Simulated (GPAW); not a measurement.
The system is ZnS (Wurtzite-2H).

```xyz
4
Lattice="3.8110 0.0000 0.0000 -1.9055 3.3004 0.0000 0.0000 0.0000 6.2340" Properties=species:S:1:pos:R:3 pbc="T T T"
Zn    1.9055    1.1001    3.1170
Zn    0.0000    2.2003    0.0000
S     1.9055    1.1001    5.5171
S     0.0000    2.2003    2.4001
```

* Program: GPAW 26.7.0
* Task: relaxation of cell and atoms
* Functional: BLYP
* Dispersion: D3(BJ)
* Potentials or basis: PAW data sets generated in the run's folder for this functional
* Cutoff: 600 eV
* Basis: pw
* k mesh: 6 × 6 × 3
* Occupations: fermi-dirac, width 0.05 eV
* Spin: no spin polarisation

At the start: pressure -0.7 GPa; volume 19.60 Å³/atom.

How do energy, volume and symmetry change on relaxing?

Over 6 steps the energy falls by 6.5 meV/atom and the volume is 19.33 Å³/atom (-1.4 %); space group P6_3mc (No. 186, to 0.05 Å).

Step by step:
| step | energy change (eV) | largest force (eV/Å) | pressure (GPa) | volume (Å³) |
| --- | --- | --- | --- | --- |
| 1 | 0.0000 | 0.3370 | -0.66 | 78.41 |
| 2 | -0.0067 | 0.2917 | -0.64 | 78.34 |
| 3 | -0.0231 | 0.0630 | -0.30 | 77.86 |
| 4 | -0.0241 | 0.0152 | -0.36 | 77.91 |
| 5 | -0.0244 | 0.0143 | -0.31 | 77.87 |
| 6 | -0.0261 | 0.0129 | 0.22 | 77.30 |

Final structure:
```cif
data_structure
_symmetry_space_group_name_H-M 'P 1'
_symmetry_Int_Tables_number 1
_cell_length_a 3.7880
_cell_length_b 3.7880
_cell_length_c 6.2207
_cell_angle_alpha 90.000
_cell_angle_beta 90.000
_cell_angle_gamma 120.000
_cell_volume 77.30
loop_
_atom_site_label
_atom_site_type_symbol
_atom_site_fract_x
_atom_site_fract_y
_atom_site_fract_z
_atom_site_occupancy
Zn1 Zn 0.66667 0.33333 0.50557 1
Zn2 Zn 0.33333 0.66667 0.00557 1
S1 S 0.66667 0.33333 0.87944 1
S2 S 0.33333 0.66667 0.37943 1
```

Caveat: the real-space grid changes only in steps as the cell moves.

The BLYP+D3(BJ) cell relaxation behind this (4 atoms in its input) took 89 s of wall time on one thread of Intel Xeon Platinum 8488C (Sapphire Rapids). The host was shared, so the time is rough.
